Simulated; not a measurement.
## Collinear states of YMgNi$_{4}$

Computed with DFT PBE, scalar-relativistic, plane waves, PAW.

```xyz
6
Lattice="0.0000 3.4712 3.4712 3.4712 0.0000 3.4712 3.4712 3.4712 0.0000" Properties=species:S:1:pos:R:3 pbc="T T T"
Y     0.0000    0.0000    0.0000
Mg    1.7356    1.7356    1.7356
Ni    4.3283    4.3283    4.3283
Ni    2.6142    2.6142    4.3283
Ni    4.3283    2.6142    2.6142
Ni    2.6142    4.3283    2.6142
```

```
plane-wave cutoff                               : 420 eV
Γ-centred k-mesh                                : 10×10×10
occupation rule                                 : Gaussian smearing, 0.1 eV
list of starting moments (μB, in atom order)    : 0 0 3.5 3.5 3.5 3.5
check for lower electronic states after the SCF : off
```

All runs keep this geometry, which isn't relaxed for the lowest state (largest force there 0.103 eV/Å, pressure 3.8 GPa) and needn't be a stable compound; relaxing each order can shift differences of a few meV. Signs run over the atoms with starting moments. Site moments are spin moments in atom-centred spheres that scale with the neighbour distance. The states are those that the runs reached from these starts; a lower one can exist.

Q: Starts tried: no spin; large parallel starting moments; antiferromagnetic in the cell, signs ++--. Which state comes out lowest, and what are the moments?

A: All starts lose their moments; the cell is non-magnetic at this level.

```json
{"start": "no spin", "ends": "non-magnetic", "energy above lowest (meV/atom)": "0.00", "site moments (μB)": "none over 0.05", "gap on mesh (eV)": "metal", "P (GPa)": "3.8"}
{"start": "large parallel starting moments", "ends": "non-magnetic", "energy above lowest (meV/atom)": "0.00", "site moments (μB)": "none over 0.05", "gap on mesh (eV)": "metal", "P (GPa)": "3.8"}
{"start": "antiferromagnetic in the cell, signs ++--", "ends": "non-magnetic", "energy above lowest (meV/atom)": "0.00", "site moments (μB)": "none over 0.05", "gap on mesh (eV)": "metal", "P (GPa)": "3.8"}
```

Cost: 3 runs of about 9.8 core-minutes in all, on Arm Neoverse V1 (shared hosts).